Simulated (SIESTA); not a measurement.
Runs of SIESTA 5.4.2 on Cr. It takes space group Im-3m (No. 229, cubic). The conventional cell has a = 2.969 Å, b = 2.969 Å, c = 2.969 Å, α = 90.00°, β = 90.00°, γ = 90.00°. Cr (site symmetry m-3m) is surrounded by 8 Cr at 2.57 Å. 

```tsv
fixed moment (μB)	pressure (GPa)	moment (μB)
2.0	(a)	2.00
1.0	-17.8	1.00
3.0	24.4	3.00
4.0	54.5	4.00
```

Alike in all rows: task single point; level PBE; potentials or basis PseudoDojo 0.4 standard (PBE files), DZP (energy shift 0.003 Ry; two zetas on semicore shells); spin collinear, ferromagnetic start; cell as given; k mesh 12 × 12 × 12; smearing fermi-dirac 0.05 eV; grid cutoff 800 Ry; energy shift 0.003 Ry.

Estimate the missing entries.

(a) -0.4.

Caveats: the basis of atomic orbitals isn't converged, which shifts pressures, moduli and gaps; the total moment is fixed, so each spin has its own Fermi level; the moment is held away from its start (some runs); the pressure on the cell as given is tens of GPa (some runs).

Timing: 4 timed runs behind this (PBE single point) took 77 s to 1.9 min of wall time each, on one thread of Intel Xeon Platinum 8488C (Sapphire Rapids). Launch command of the longest: `siesta Cr.fdf > Cr.out 2>&1`. The hosts were shared with other jobs, which can slow a run.
